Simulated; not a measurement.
**CuPd (Skaergaardite): density of states with r2SCAN**

CuPd (Skaergaardite):

```
Pd Cu
1.0
     2.98800    0.00000    0.00000
     0.00000    2.98800    0.00000
     0.00000    0.00000    2.98800
Pd Cu
1 1
Direct
  0.50000 0.50000 0.50000
  0.00000 0.00000 0.00000
```

```
Program             : unnamed code
Task                : density of states
Functional          : r2SCAN
Potentials or basis : all-electron LAPW, scalar-relativistic
Cutoff              : 296 eV (chosen from the basis error)
Basis error allowed : 0.001 eV/atom
k mesh              : 9 × 9 × 9
Occupations         : methfessel-paxton, width 0.1 eV
Spin                : no spin polarisation
```

```yaml
Pressure: -1.3 GPa
Band_gap_on_the_k_mesh: none (metal or under the smearing width)
```

Levels at points of the mesh, in eV from the Fermi level:
| k point | band 22 | band 23 | band 24 | band 25 | band 26 | band 27 |
| --- | --- | --- | --- | --- | --- | --- |
| (0.00, 0.00, 0.00) | -0.12 | -0.12 | -0.12 | 9.51 | 9.51 | 9.51 |

States per cell in windows of 0.5 eV (zero at the Fermi level; states under -8 eV left out):
| from (eV) | total |
| --- | --- |
| -8.0 | 0.01 |
| -7.5 | 0.05 |
| -7.0 | 0.09 |
| -6.5 | 0.12 |
| -6.0 | 0.17 |
| -5.5 | 0.49 |
| -5.0 | 0.94 |
| -4.5 | 1.23 |
| -4.0 | 1.91 |
| -3.5 | 2.15 |
| -3.0 | 2.50 |
| -2.5 | 1.72 |
| -2.0 | 1.62 |
| -1.5 | 4.18 |
| -1.0 | 1.95 |
| -0.5 | 1.85 |
| 0.0 | 0.28 |
| 0.5 | 0.19 |
| 1.0 | 0.14 |
| 1.5 | 0.28 |
| 2.0 | 0.32 |
| 2.5 | 0.27 |
| 3.0 | 0.26 |
| 3.5 | 0.24 |
| 4.0 | 0.22 |
| 4.5 | 0.19 |

Wall time 16 s on 1 thread of Intel(R) Xeon(R) Processor @ 2.70GHz, with other jobs on the host, peak memory 0.42 GiB.
